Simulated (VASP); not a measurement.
# MnH2O2 (Pyrochroite) (P-3m1) in VASP: a series of runs

Runs on MnH2O2 (Pyrochroite). Level: PBE. Tasks: single point.

Program: VASP 6.6.1. These are calculated values, not measurements. Logs are shortened: lines on timing, memory, paths and dates and some standing lists are left out, and cuts for length are marked.

## (1) The crystal as given

It takes space group P-3m1 (No. 164, trigonal). Conventional cell: a = 3.250 Å, b = 3.250 Å, c = 4.480 Å, α = 90.00°, β = 90.00°, γ = 120.00°. Mn (site symmetry -3m) is surrounded by 6 O at 2.13 Å. O (site symmetry 3m) has 1 H at 0.99 Å as nearest neighbours. H (site symmetry 3m) has 1 O at 0.99 Å as nearest neighbours.

## (2) Single point, PBE, collinear spin, ferromagnetic start

Contents of INCAR:

```
  ADDGRID = F
  ALGO = Normal
  EDIFF = 0.01
  ENCUT = 400
  GGA = PE
  ISIF = 2
  ISMEAR = 0
  ISPIN = 2
  LASPH = T
  LCHARG = F
  LMAXMIX = 4
  LORBIT = 11
  LREAL = F
  LWAVE = F
  MAGMOM = 4 0 0 0 0
  NELM = 100
  PREC = Accurate
  SIGMA = 0.05
```

Contents of KPOINTS:

```
k-points
0
Gamma
  5 5 3
```

Contents of POSCAR:

```
MnH2O2
1.0
    3.2500000000      0.0000000000      0.0000000000
   -1.6250000000      2.8145825623      0.0000000000
    0.0000000000      0.0000000000      4.4800000000
Mn O H
1 2 2
Direct
    0.0000000000      0.0000000000      0.0000000000
    0.6666666667      0.3333333333      0.7740000000
    0.3333333333      0.6666666667      0.2260000000
    0.6666666667      0.3333333333      0.5540000000
    0.3333333333      0.6666666667      0.4460000000
```

Potentials or basis: VASP PAW PBE potentials, release 64 (Mn_pv, O, H).

Run with:

```bash
$ cat potpaw_PBE.64/Mn_pv/POTCAR potpaw_PBE.64/O/POTCAR potpaw_PBE.64/H/POTCAR > POTCAR
$ mpirun -np 1 vasp_std > vasp.out
```

OUTCAR:

```text
EDIFF = 0.01
   ENCUT = 400
   GGA = PE
   ISIF = 2
   ISMEAR = 0
   ISPIN = 2
   LASPH = T
   LORBIT = 11
   LREAL = F
   NELM = 100
   PREC = Accurate

 Found     12 irreducible k-points:

 Following reciprocal coordinates:
            Coordinates               Weight
  0.000000  0.000000  0.000000      1.000000
  0.200000 -0.000000  0.000000      6.000000
  0.400000 -0.000000  0.000000      6.000000
  0.200000  0.200000  0.000000      6.000000
  0.400000  0.200000  0.000000      6.000000
  0.000000  0.000000  0.333333      2.000000
   k-points           NKPTS =     12   k-points in BZ     NKDIM =     12   number of bands    NBANDS=     19
   number of dos      NEDOS =    301   number of ions     NIONS =      5
   total plane-waves  NPLWV =  17280
   dimension x,y,z NGX =    24 NGY =   24 NGZ =   30
   dimension x,y,z NGXF=    48 NGYF=   48 NGZF=   60
   ions per type =               1   2   2
   NGX,Y,Z   is equivalent  to a cutoff of  12.28, 12.28, 11.13 a.u.
   NGXF,Y,Z  is equivalent  to a cutoff of  24.55, 24.55, 22.27 a.u.
 SYSTEM =  unknown system
   PREC   = accura    normal or accurate (medium, high low for compatibility)
   ISTART =      0    job   : 0-new  1-cont  2-samecut
   ICHARG =      2    charge: 1-file 2-atom 10-const
   ISPIN  =      2    spin polarized calculation?
   LNONCOLLINEAR =      F non collinear calculations
   LSORBIT =      F    spin-orbit coupling
   LASPH  =      T    aspherical Exc in radial PAW
   ENCUT  =  400.0 eV  29.40 Ry    5.42 a.u.   5.30  5.30  7.31*2*pi/ulx,y,z
   NELM   =    100;   NELMIN=  2; NELMDL= -5     # of ELM steps
   EDIFF  = 0.1E-01   stopping-criterion for ELM
   LREAL  =      F    real-space projection
   EDIFFG = 0.1E+00   stopping-criterion for IOM
   NSW    =      0    number of steps for IOM
   IBRION =     -1    ionic relax: 0-MD 1-quasi-New 2-CG
   NFREE  =      0    steps in history (QN), initial steepest desc. (CG)
   ISIF   =      2    stress and relaxation
   ISYM   =      2    0-nonsym 1-usesym 2-fastsym
   POTIM  = 0.5000    time-step for ionic-motion
   TEBEG  =    0.0;   TEEND  =   0.0 temperature during run
   PSTRESS=    0.0 pullay stress
   NELECT =      27.0000    total number of electrons
   NUPDOWN=      -1.0000    fix difference up-down
   EMIN   =  10.00;   EMAX   =-10.00  energy-range for DOS
   EFERMI =   0.00;   METHOD = LEGACY
   ISMEAR =     0;   SIGMA  =   0.05  broadening in eV -4-tet -1-fermi 0-gaus
   EFERMI_NEDOS =   21; number of points for ismear=-14 and -15
   IALGO  =     38    algorithm
   IMIX   =      4    mixing-type and parameters
     AMIX     =   0.40;   BMIX     =  1.00
     AMIX_MAG =   1.60;   BMIX_MAG =  1.00
  volume/ion in A,a.u.               =       8.20        55.31
  Fermi-wavevector in a.u.,A,eV,Ry     =   1.424528  2.691967 27.610027  2.029280
  Thomas-Fermi vector in A             =   2.545009
   LORBIT       =     11    0 simple, 1 ext, 2 COOP (PROOUT), +10 PAW based schemes
   GGA     = PE    functional components
   LHFCALC =     F    Hartree Fock is set to
   AEXX    =    0.0000 exact exchange contribution
   IVDW    =     0    specifies the selected vdW correction
   LEPSILON=     F    determine dielectric tensor
   LRPA    =     F    only Hartree local field effects (RPA)
 spin polarized calculation
 Gauss-broadening in eV      SIGMA  =   0.05
  energy-cutoff  :      400.00
  volume of cell :       40.98
 maximum number of plane-waves:       757
 NGX is ok and might be reduce to    24
   NGX = 11   NGY = 11   NGZ = 15

 number of electron      27.0000014 magnetization       5.0000235

 Free energy of the ion-electron system (eV)
  ---------------------------------------------------
  ext. energy  EPLUGINS =         0.00000000
  ---------------------------------------------------
  free energy    TOTEN  =       -31.07512759 eV

  energy without entropy =      -31.07512756  energy(sigma->0) =      -31.07512758

 E-fermi :   5.3291     XC(G=0): -10.5099

 val. band max:        5.1647998795   @ k =   0.0000   0.0000   0.3333
 cond. band min:       5.4830803777   @ k =   0.0000   0.0000   0.0000
 fundamental gap:      0.3182804981
 Fermi energy:         5.3291492108

 spin component 1

 k-point     1 :       0.0000    0.0000    0.0000
  band No.  band energies     occupation
      1     -45.0628      1.00000
      2     -44.9621      1.00000
      3     -44.9621      1.00000
      4     -16.8592      1.00000
      5     -15.4355      1.00000
      6      -5.4853      1.00000
[... 11 lines left out ...]
     18       9.0928      0.00000
     19      14.3291      0.00000

 k-point     2 :       0.2000   -0.0000    0.0000
  band No.  band energies     occupation
      1     -45.0615      1.00000
      2     -44.9753      1.00000
      3     -44.9654      1.00000
      4     -16.6368      1.00000
      5     -15.5009      1.00000
      6      -5.0892      1.00000
[... 11 lines left out ...]
     18      10.4036      0.00000
     19      13.8733      0.00000

 k-point     3 :       0.4000   -0.0000    0.0000
  band No.  band energies     occupation
      1     -45.0585      1.00000
      2     -44.9954      1.00000
      3     -44.9702      1.00000
      4     -16.1733      1.00000
      5     -15.6829      1.00000
      6      -4.1685      1.00000
[... 11 lines left out ...]
     18      11.5147      0.00000
     19      12.1056      0.00000

 k-point     4 :       0.2000    0.2000    0.0000
  band No.  band energies     occupation
      1     -45.0591      1.00000
      2     -44.9882      1.00000
      3     -44.9726      1.00000
      4     -16.2937      1.00000
      5     -15.6160      1.00000
      6      -4.4375      1.00000
[... 11 lines left out ...]
     18      11.5652      0.00000
     19      12.7727      0.00000

 k-point     5 :       0.4000    0.2000    0.0000
  band No.  band energies     occupation
      1     -45.0575      1.00000
      2     -44.9947      1.00000
      3     -44.9788      1.00000
      4     -15.9724      1.00000
      5     -15.7864      1.00000
      6      -3.7463      1.00000
[... 11 lines left out ...]
     18      11.2612      0.00000
     19      12.0912      0.00000

 k-point     6 :       0.0000    0.0000    0.3333
  band No.  band energies     occupation
      1     -45.0635      1.00000
      2     -44.9620      1.00000
      3     -44.9620      1.00000
      4     -16.5518      1.00000
      5     -15.8337      1.00000
      6      -4.7731      1.00000
[... 11 lines left out ...]
     18       9.5944      0.00000
     19      13.3336      0.00000

 [... further k-points ...]

 spin component 2

 k-point     1 :       0.0000    0.0000    0.0000
  band No.  band energies     occupation
      1     -40.2408      1.00000
      2     -40.1189      1.00000
      3     -40.1189      1.00000
      4     -16.6386      1.00000
      5     -15.2319      1.00000
      6      -5.1367      1.00000
[... 11 lines left out ...]
     18       9.7219      0.00000
     19      15.2537      0.00000

 k-point     2 :       0.2000   -0.0000    0.0000
  band No.  band energies     occupation
      1     -40.2386      1.00000
      2     -40.1367      1.00000
      3     -40.1231      1.00000
      4     -16.4202      1.00000
      5     -15.2953      1.00000
      6      -4.7653      1.00000
[... 11 lines left out ...]
     18      11.1926      0.00000
     19      15.0497      0.00000

 k-point     3 :       0.4000   -0.0000    0.0000
  band No.  band energies     occupation
      1     -40.2341      1.00000
      2     -40.1641      1.00000
      3     -40.1294      1.00000
      4     -15.9657      1.00000
      5     -15.4736      1.00000
      6      -3.9056      1.00000
[... 11 lines left out ...]
     18      12.0047      0.00000
     19      13.4901      0.00000

 k-point     4 :       0.2000    0.2000    0.0000
  band No.  band energies     occupation
      1     -40.2350      1.00000
      2     -40.1543      1.00000
      3     -40.1328      1.00000
      4     -16.0833      1.00000
      5     -15.4085      1.00000
      6      -4.1507      1.00000
[... 11 lines left out ...]
     18      12.1534      0.00000
     19      13.9343      0.00000

 k-point     5 :       0.4000    0.2000    0.0000
  band No.  band energies     occupation
      1     -40.2327      1.00000
      2     -40.1630      1.00000
      3     -40.1413      1.00000
      4     -15.7675      1.00000
      5     -15.5772      1.00000
      6      -3.4972      1.00000
[... 11 lines left out ...]
     18      11.8563      0.00000
     19      13.2239      0.00000

 k-point     6 :       0.0000    0.0000    0.3333
  band No.  band energies     occupation
      1     -40.2417      1.00000
      2     -40.1188      1.00000
      3     -40.1188      1.00000
      4     -16.3373      1.00000
      5     -15.6198      1.00000
      6      -4.4262      1.00000
[... 11 lines left out ...]
     18      10.5679      0.00000
     19      14.0877      0.00000

 [... further k-points ...]

------------------------ aborting loop because EDIFF is reached ----------------------------------------

  FORCE on cell =-STRESS in cart. coord.  units (eV):
  Direction    XX          YY          ZZ          XY          YZ          ZX
  --------------------------------------------------------------------------------------
  -------------------------------------------------------------------------------------
  Total        2.0721621      2.0721621      0.9933868     -0.0000000      0.0000000      0.0000000
  in kB       81.0137880     81.0137880     38.8377088     -0.0000000      0.0000000      0.0000000
  external PRESSURE =      66.9550950 kB  Pullay stress =       0.0000000 kB

 VOLUME and BASIS-vectors are now :
 -----------------------------------------------------------------------------
  energy-cutoff  :      400.00
  volume of cell :       40.98
      direct lattice vectors                 reciprocal lattice vectors
     3.250000000  0.000000000  0.000000000     0.307692308  0.177646237  0.000000000
    -1.625000000  2.814582562  0.000000000     0.000000000  0.355292473  0.000000000
     0.000000000  0.000000000  4.480000000     0.000000000  0.000000000  0.223214286

 POSITION                                       TOTAL-FORCE (eV/Angst)
 -----------------------------------------------------------------------------------
      0.00000      0.00000      0.00000         0.000000      0.000000     -0.000000
      1.62500      0.93819      3.46752         0.000000     -0.000000     -1.238966
     -0.00000      1.87639      1.01248        -0.000000      0.000000      1.238966
      1.62500      0.93819      2.48192         0.000000      0.000000      0.356521
     -0.00000      1.87639      1.99808        -0.000000      0.000000     -0.356521
 -----------------------------------------------------------------------------------
    total drift:                               -0.000000      0.000000      0.000000

  FREE ENERGIE OF THE ION-ELECTRON SYSTEM (eV)
  ---------------------------------------------------
  free  energy   TOTEN  =       -31.0751275936 eV

  energy  without entropy=      -31.0751275639  energy(sigma->0) =      -31.07512758

 total charge

# of ion       s       p       d       tot
------------------------------------------
    1        0.210   6.204   4.980  11.394
    2        1.584   3.584   0.000   5.168
    3        1.584   3.584   0.000   5.168
    4        0.607   0.114   0.000   0.721
    5        0.607   0.114   0.000   0.721
--------------------------------------------------
tot          4.593  13.601   4.980  23.173

 magnetization (x)

# of ion       s       p       d       tot
------------------------------------------
    1        0.026   0.026   4.432   4.485
    2        0.018   0.081   0.000   0.100
    3        0.018   0.081   0.000   0.100
    4        0.007   0.003   0.000   0.010
    5        0.007   0.003   0.000   0.010
--------------------------------------------------
tot          0.077   0.195   4.432   4.704
```

It took 10 s on 1 thread of Intel Xeon 6975P-C (Granite Rapids), shared host; peak memory 0.15 GiB.

These settings aren't checked as converged: the numbers below hold their error.

What came out:

```
Free energy                                           : -31.0751 eV
Largest force                                         : 1.239 eV/Å
Band gap on the k mesh                                : 0.32 eV, indirect (least direct gap 0.45 eV)
Net moment                                            : 5.00 μB per cell
Site moments                                          : Mn +4.49; O +0.10; H +0.01 μB
Valence electrons inside the program's atomic spheres : Mn 11.39; O 5.17; H 0.72
```

Caveat: the k mesh is coarse (spacing up to 0.47 Å⁻¹), so the values aren't converged; the cutoff is under 1.25 times the usual one of these potentials, so pressure, stress and relaxed cells hold a basis-set (Pulay) error; an odd mesh through Γ misses points on the zone boundary, where band edges often lie; a cell with one magnetic atom can't hold antiferromagnetic order, which such compounds often take; forces of over 1 eV/Å show positions far from the minimum, so gaps and moduli don't describe the material at rest.

## (3) Single point, PBE, collinear spin, ferromagnetic start

INCAR is that of step 2.

KPOINTS is that of step 2.

Contents of POSCAR:

```
MnH2O2
1.0
    3.2500000000      0.0000000000      0.0000000000
   -1.6250000000      2.8145825623      0.0000000000
    0.0000000000      0.0000000000      4.4800000000
Mn O H
1 2 2
Direct
    0.0320340000      0.0048070000      0.0073130000
    0.6651600000      0.2989960000      0.7797920000
    0.3278260000      0.6568010000      0.2227110000
    0.6398940000      0.3018500000      0.5609210000
    0.3098290000      0.6458780000      0.4516750000
```

Potentials or basis: VASP PAW PBE potentials, release 64 (Mn_pv, O, H).

Run with:

```bash
$ cat potpaw_PBE.64/Mn_pv/POTCAR potpaw_PBE.64/O/POTCAR potpaw_PBE.64/H/POTCAR > POTCAR
$ mpirun -np 1 vasp_std > vasp.out
```

It took 13 s on 1 thread of Intel Xeon 6975P-C (Granite Rapids), shared host; peak memory 0.17 GiB.

These settings aren't checked as converged: the numbers below hold their error.

Results:

| Quantity | Value |
| --- | --- |
| Free energy | -30.9330 eV |
| Largest force | 3.090 eV/Å |
| Band gap on the k mesh | 0.07 eV, indirect (least direct gap 0.21 eV) |
| Net moment | 5.00 μB per cell |
| Site moments | Mn +4.47; O +0.10; H +0.01 μB |
| Valence electrons inside the program's atomic spheres | Mn 11.42; O 5.17, 5.14; H 0.72, 0.66 |

Caveat: the k mesh is coarse (spacing up to 0.47 Å⁻¹), so the values aren't converged; the cutoff is under 1.25 times the usual one of these potentials, so pressure, stress and relaxed cells hold a basis-set (Pulay) error; an odd mesh through Γ misses points on the zone boundary, where band edges often lie; a cell with one magnetic atom can't hold antiferromagnetic order, which such compounds often take.

## (4) Single point, PBE, collinear spin, ferromagnetic start

INCAR, as its differences from that of step 3:

```diff
@@ -2,3 +2,3 @@
   ALGO = Normal
-  EDIFF = 0.01
+  EDIFF = 0.001
   ENCUT = 400
```

KPOINTS is that of step 3.

Contents of POSCAR:

```
MnH2O2
1.0
    3.2500000000      0.0000000000      0.0000000000
   -1.6250000000      2.8145825623      0.0000000000
    0.0000000000      0.0000000000      4.4800000000
Mn O H
1 2 2
Direct
    0.0000000000      0.0000000000      0.0000000000
    0.6666666667      0.3333333333      0.7740000000
    0.3333333333      0.6666666667      0.2260000000
    0.6666666667      0.3333333333      0.5540000000
    0.3333333333      0.6666666667      0.4460000000
```

Run with:

```bash
$ cat potpaw_PBE.64/Mn_pv/POTCAR potpaw_PBE.64/O/POTCAR potpaw_PBE.64/H/POTCAR > POTCAR
$ mpirun -np 1 vasp_std > vasp.out
```

Wall time 9.3 s (1 thread of Intel Xeon 6975P-C (Granite Rapids), shared host); peak memory 0.15 GiB.

These settings aren't checked as converged: the numbers below hold their error.

Results:

```
Free energy                                           : -31.0758 eV
Largest force                                         : 1.221 eV/Å
Band gap on the k mesh                                : 0.32 eV, indirect (least direct gap 0.45 eV)
Net moment                                            : 5.00 μB per cell
Site moments                                          : Mn +4.49; O +0.10; H +0.01 μB
Valence electrons inside the program's atomic spheres : Mn 11.39; O 5.17; H 0.72
```

Caveat: the k mesh is coarse (spacing up to 0.47 Å⁻¹), so the values aren't converged; the cutoff is under 1.25 times the usual one of these potentials, so pressure, stress and relaxed cells hold a basis-set (Pulay) error; an odd mesh through Γ misses points on the zone boundary, where band edges often lie; a cell with one magnetic atom can't hold antiferromagnetic order, which such compounds often take; forces of over 1 eV/Å show positions far from the minimum, so gaps and moduli don't describe the material at rest.

## (5) Single point, PBE, collinear spin, ferromagnetic start

INCAR is that of step 4.

KPOINTS is that of step 4.

Contents of POSCAR:

```
MnH2O2
1.0
    3.2500000000      0.0000000000      0.0000000000
   -1.6250000000      2.8145825623      0.0000000000
    0.0000000000      0.0000000000      4.4800000000
Mn O H
1 2 2
Direct
    0.0320340000      0.0048070000      0.0073130000
    0.6651600000      0.2989960000      0.7797920000
    0.3278260000      0.6568010000      0.2227110000
    0.6398940000      0.3018500000      0.5609210000
    0.3098290000      0.6458780000      0.4516750000
```

Run with:

```bash
$ cat potpaw_PBE.64/Mn_pv/POTCAR potpaw_PBE.64/O/POTCAR potpaw_PBE.64/H/POTCAR > POTCAR
$ mpirun -np 1 vasp_std > vasp.out
```

Run time: 29 s. Hardware: 1 thread of Intel Xeon 6975P-C (Granite Rapids), shared host; peak memory 0.17 GiB.

These settings aren't checked as converged: the numbers below hold their error.

Results:

- Free energy: -30.9337 eV
- Largest force: 3.062 eV/Å
- Band gap on the k mesh: 0.08 eV, indirect (least direct gap 0.21 eV)
- Net moment: 5.00 μB per cell
- Site moments: Mn +4.47; O +0.10; H +0.01 μB
- Valence electrons inside the program's atomic spheres: Mn 11.42; O 5.17, 5.14; H 0.72, 0.66

Caveat: the k mesh is coarse (spacing up to 0.47 Å⁻¹), so the values aren't converged; the cutoff is under 1.25 times the usual one of these potentials, so pressure, stress and relaxed cells hold a basis-set (Pulay) error; an odd mesh through Γ misses points on the zone boundary, where band edges often lie; a cell with one magnetic atom can't hold antiferromagnetic order, which such compounds often take.

## (6) The reference run

An earlier run on the cell as given: functional PBE; potentials or basis VASP PAW PBE potentials, release 64 (Mn_pv, O, H); cutoff 520 eV; k mesh 9 × 9 × 6; occupations fermi-dirac, width 0.05 eV; collinear spin, ferromagnetic start; starting moments [4.0, 0.0, 0.0, 0.0, 0.0] μB.

* Pressure: 11.1 GPa
* Largest force: 1.264 eV/Å
* Band gap on the k mesh: 0.29 eV, indirect (least direct gap 0.47 eV)
* Net moment: 5.00 μB per cell
* Site moments: Mn +4.48; O +0.10; H +0.01 μB
* Valence electrons inside the program's atomic spheres: Mn 11.39; O 5.13; H 0.72
